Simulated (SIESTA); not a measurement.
Sn:

```
CELL_PARAMETERS angstrom
-1.89465 1.89465 1.89465
1.89465 -1.89465 1.89465
1.89465 1.89465 -1.89465
ATOMIC_POSITIONS crystal
Sn 0.00000 0.00000 0.00000
```

This isn't the form of Sn at room conditions, which is tetragonal (white tin).

Base run:

| Item | Value |
| --- | --- |
| Program | SIESTA 5.4.2 |
| Functional | LDA |
| Potentials or basis | PseudoDojo 0.4 standard (LDA files) |
| Basis | DZP (energy shift 0.003 Ry; two zetas on semicore shells) |
| Grid cutoff | 500 Ry |
| Energy shift | 0.003 Ry |
| k mesh | 10 × 10 × 10 |
| Occupations | fermi-dirac, width 0.05 eV |
| Spin | no spin polarisation |

Its results: band gap on the k mesh none (metal or under the smearing width); pressure -2.5 GPa.

**Question.** The run is repeated on the same cell with these changes: functional from LDA to PBEsol; potentials or basis from PseudoDojo 0.4 standard (LDA files) to PseudoDojo 0.4 standard (PBEsol files). What comes out?

**Answer.** Band gap on the k mesh none (metal or under the smearing width); pressure -1.2 GPa.

Caveats: the basis of atomic orbitals isn't converged, which shifts pressures, moduli and gaps.

Not every run made on this cell is shown here.

Wall times: PBEsol band structure, 19 s; LDA band structure, 20 s. They ran on one thread of Arm Neoverse V2. Launch command: `siesta Sn.fdf > Sn.out 2>&1`. Each time covers all that its run computed. The hosts were shared with other jobs.
